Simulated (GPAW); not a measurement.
## Ti3Sn: relaxation of cell and atoms with PBEsol+D3

Crystal: Ti3Sn.

```
Sn Ti
1.0
     0.00000    3.30520    3.30520
     3.30520    0.00000    3.30520
     3.30520    3.30520    0.00000
Sn Ti
1 3
Cartesian
  3.3052 3.3052 3.3052
  0.0000 0.0000 0.0000
  1.6526 1.6526 1.6526
  4.9578 4.9578 4.9578
```

Measurements of this composition are mostly on another form, of space group No. 194.

```
Program             : GPAW 26.7.0
Task                : relaxation of cell and atoms
Functional          : PBEsol
Dispersion          : D3
Potentials or basis : PAW data sets generated in the run's folder for this functional
Cutoff              : 600 eV
Basis               : pw
k mesh              : 7 × 7 × 7
Occupations         : fermi-dirac, width 0.05 eV
Spin                : no spin polarisation
Maxiter             : 150
Optimizer           : BFGS
Fmax                : 0.02 eV/Å
Max steps           : 60
Convergence         : density=1e-05 forces=0.0001
```

| Property | Result |
| --- | --- |
| Relaxed volume | 16.63 Å³/atom |
| Relaxed cell | a = 4.548 Å, b = 4.548 Å, c = 4.548 Å, α = 60.00°, β = 60.00°, γ = 60.00° |
| Space group after relaxing (to 0.05 Å) | Fm-3m (No. 225) |
| Energy gained by relaxing | 38.7 meV/atom |
| Ionic steps | 4 |
| Pressure after relaxing | -0.1 GPa |
| Band gap on the k mesh | none (metal or under the smearing width) |
| Dispersion energy per atom | -0.361 eV |

Step by step:
| step | energy change (eV) | largest force (eV/Å) | pressure (GPa) | volume (Å³) |
| --- | --- | --- | --- | --- |
| 1 | 0.0000 | 0.0000 | -9.27 | 72.21 |
| 2 | -0.0406 | 0.0000 | -8.21 | 71.41 |
| 3 | -0.1514 | 0.0000 | 0.94 | 66.03 |
| 4 | -0.1547 | 0.0000 | -0.07 | 66.53 |

Final structure:
```yaml
crystal:
  lattice:
    - [0.00000, 3.21609, 3.21609]
    - [3.21609, 0.00000, 3.21609]
    - [3.21609, 3.21609, 0.00000]
  atoms:
    - { symbol: Sn, position: [0.50000, 0.50000, 0.50000] }
    - { symbol: Ti, position: [0.00000, 0.00000, 0.00000] }
    - { symbol: Ti, position: [0.25000, 0.25000, 0.25000] }
    - { symbol: Ti, position: [0.75000, 0.75000, 0.75000] }
```

Levels at points of the mesh, in eV from the Fermi level:
| k point | band 23 | band 24 | band 25 | band 26 | band 27 | band 28 |
| --- | --- | --- | --- | --- | --- | --- |
| (0.00, 0.00, 0.00) | -1.73 | -0.03 | -0.03 | -0.03 | 2.33 | 2.33 |

Run time: 100 s on 1 thread of AMD EPYC 9R45 96-Core Processor (Zen 5), with other jobs on the host, peak memory 0.27 GiB.

Caveat: the real-space grid changes only in steps as the cell moves; pairwise dispersion overbinds metals, which lowers pressure and volume.
